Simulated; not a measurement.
# K: the cost of one run

Method: DFT r²SCAN, scalar-relativistic.

1 further run of the same task is left out (set aside as unsound or not needed).

**1. The system as given**

It takes space group Fm-3m (No. 225, cubic). Conventional cell: a = 6.784 Å, b = 6.784 Å, c = 6.784 Å, α = 90.00°, β = 90.00°, γ = 90.00°.

Coordinates:

```cif
data_structure
_symmetry_space_group_name_H-M 'Fm-3m'
_symmetry_Int_Tables_number 225
_cell_length_a 6.7837
_cell_length_b 6.7837
_cell_length_c 6.7837
_cell_angle_alpha 90.000
_cell_angle_beta 90.000
_cell_angle_gamma 90.000
_cell_volume 312.18
loop_
_atom_site_label
_atom_site_type_symbol
_atom_site_symmetry_multiplicity
_atom_site_Wyckoff_symbol
_atom_site_fract_x
_atom_site_fract_y
_atom_site_fract_z
_atom_site_occupancy
K1 K 4 a 0.00000 0.00000 0.00000 1
```

The file gives the conventional cell by its symmetry; the runs use the cell typed in the input.

Structure from a Materials Project entry, not relaxed further.

**2. Volume × 0.96, LAPW**

input.yaml reads:

```yaml
crystal:
  lattice:
    - [0.0, 3.3460310793, 3.3460310793]
    - [3.3460310793, 0.0, 3.3460310793]
    - [3.3460310793, 3.3460310793, 0.0]
  atoms:
    - { symbol: K, position: [0.0, 0.0, 0.0] }
kpoints:
  mp_grid: { grid: [11, 11, 11] }
scf:
  occupations: { method: fermi_dirac, width: 0.05 }
hamiltonian:
  xc: r2scan
  pseudopotentials: { kind: all_electron, lapw: { basis_error: 0.001 } }
output:
  forces: true
  stress: true
  eigenvalues: true
```

On the command line:

```sh
$ dft run input.yaml --threads 1 --pin off --max-ram 2048MiB --backend cpu --events-out ev --progress --plain --runs-dir out
```

**Question.** How long does this run take on 1 thread of Intel Xeon Platinum 8488C (Sapphire Rapids), shared host?

About 1.9 s.
